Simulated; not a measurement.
## Will it converge? MnF$_{2}$

System: MnF$_{2}$, a measured crystal structure (space group P4_2/mnm); the cell holds 6 atoms. Source: COD entry 9007535; it may be a high-temperature, high-pressure or metastable form.

```yaml
crystal:
  lattice:
    - [4.87380, 0.00000, 0.00000]
    - [0.00000, 4.87380, 0.00000]
    - [0.00000, 0.00000, 3.31070]
  atoms:
    - { symbol: Mn, position: [0.00000, 0.00000, 0.00000] }
    - { symbol: Mn, position: [0.50000, 0.50000, 0.50000] }
    - { symbol: F, position: [0.30530, 0.30530, 0.00000] }
    - { symbol: F, position: [0.19470, 0.80530, 0.50000] }
    - { symbol: F, position: [0.69470, 0.69470, 0.00000] }
    - { symbol: F, position: [0.80530, 0.19470, 0.50000] }
```

Atoms are numbered from 1 in the order listed.

These are results of an electronic-structure code, DFT, PBE, PAW, plane waves, scalar-relativistic, not measurements.

```json
{
  "Plane-wave cutoff": "420 eV",
  "k-point mesh": "5×5×6 (Γ-centred)",
  "Occupations": "Fermi–Dirac smearing, 0.1 eV",
  "Valence electrons": "58",
  "Spin": "collinear, starting moments Mn1 4.50, Mn2 4.50 μB"
}
```

The total moment includes the space between the atomic spheres.

The starting density is a sum of atomic densities. β is the mixing step of the charge; the magnetisation has a step of its own, which the program sets unless it is named.

A semilocal functional without U tends to delocalise d and f electrons, and can give a metal where the real compound is an insulator. Gaps of semilocal functionals run low against measured ones. Only one magnetic start was run, with no search, so the state need not be the lowest.

Default run: converged in 13 iterations, ferromagnetic, site moments Mn1 4.19, Mn2 4.19 μB, total 10.00 μB per cell, a gap of 1.10 eV on the k-mesh. The search for lower states is off, and runs that name a mixer don't switch to direct minimisation.

**Question.** What happens with linear mixing, β 0.2, no preconditioner (limit 60 iterations)?

**Answer.** Converged in 44 iterations: the same free energy.

**Question.** Change to Broyden, β 0.4, magnetisation mixing 0.4 (limit 60 iterations). Does it converge, and to what?

**Answer.** Converged in 14 iterations: the same free energy.

**Question.** What happens with Fermi–Dirac width 0.01 eV, no switch to direct minimisation (limit 60 iterations)?

**Answer.** Converged in 12 iterations: free energy unchanged, zero-width estimate unchanged.

**Question.** Change to fixed occupations (limit 60 iterations). Does it converge, and to what?

**Answer.** Input refused. inconsistent input (scf.occupations.method, magnetization): a σ = 0 step fill (method: fixed, or a smearing width below the step floor) with no hard lock on the total moment puts the same N_el/2 bands in each spin channel, which gives a total moment of zero, but the starting moments sum to +9.0000 μB; [...]

**Question.** Change to cutoff 120 eV (limit 60 iterations). Does it converge, and to what?

**Answer.** Converged in 17 iterations: free energy shifted by +91490 meV/atom, so these numbers say nothing of the material, forces change by up to 1.521 eV/Å, pressure -91.8 GPa against 3.7, moments Mn1 0.00, Mn2 0.00 μB against Mn1 4.19, Mn2 4.19.

**Question.** Rank these settings by the iterations they needed, fewest first.
A. linear mixing, β 0.2, no preconditioner
B. Anderson, β 1.0, history 8, no preconditioner
C. Broyden, β 0.4, magnetisation mixing 0.4
D. default SCF settings
E. Broyden, β 0.3, history 8, no preconditioner

**Answer.** D (13), C (14), E (15), B (20), A (44).

Run times: 7 of the runs behind this (inputs of 6 atoms) needed 1.6 to 14 s of wall time each (median 8.2 s), on 2 threads of Arm Neoverse V2. Launch command: `dft run input.yaml --threads 2 --pin off --max-ram 5120MiB --backend cpu --events-out ev --progress --plain --runs-dir out`. The hosts were shared, and the program was a development build.
